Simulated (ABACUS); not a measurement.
The system is SiC (Moissanite 3C).

```
Si C
1.0
     0.00000    2.17900    2.17900
     2.17900    0.00000    2.17900
     2.17900    2.17900    0.00000
Si C
1 1
Direct
  0.00000 0.00000 0.00000
  0.75000 0.75000 0.75000
```

Base run:

- Program: ABACUS 3.10.1
- Functional: PBE
- Potentials or basis: PseudoDojo NC SR 0.4.1 PBE standard
- Cutoff: 1361 eV
- Density cutoff: 5442 eV
- Basis: DZP LCAO (the cutoffs set its grid)
- k mesh: 9 × 9 × 9
- Occupations: fermi-dirac, width 0.05 eV
- Spin: no spin polarisation

Its results: band gap on the k mesh 1.52 eV, indirect (least direct gap 4.66 eV); pressure 7.3 GPa.

**Question.** The run is repeated on the same cell with these changes: functional from PBE to LDA; potentials or basis from PseudoDojo NC SR 0.4.1 PBE standard to PseudoDojo NC SR 0.4.1 LDA stringent. What comes out?

**Answer.** Band gap on the k mesh 1.48 eV, indirect (least direct gap 4.63 eV); pressure -0.9 GPa.

Caveats: the atomic orbitals were generated for these runs and aren't a published set; an odd mesh through Γ misses points on the zone boundary, where band edges often lie; the basis of atomic orbitals isn't converged, which shifts pressures, moduli and gaps.

Not every run made on this cell is shown here.

Wall-clock times with 2 atoms in the input: PBE band structure, 2.5 s on 4 MPI ranks of AMD EPYC 9R45 (Zen 5); LDA band structure, 3.3 s on 4 MPI ranks of Intel Xeon Platinum 8488C (Sapphire Rapids). Launch command of the longer: `OMP_NUM_THREADS=1 mpirun -np 4 abacus > log`. Each time covers all that its run computed. The hosts were shared with other jobs.
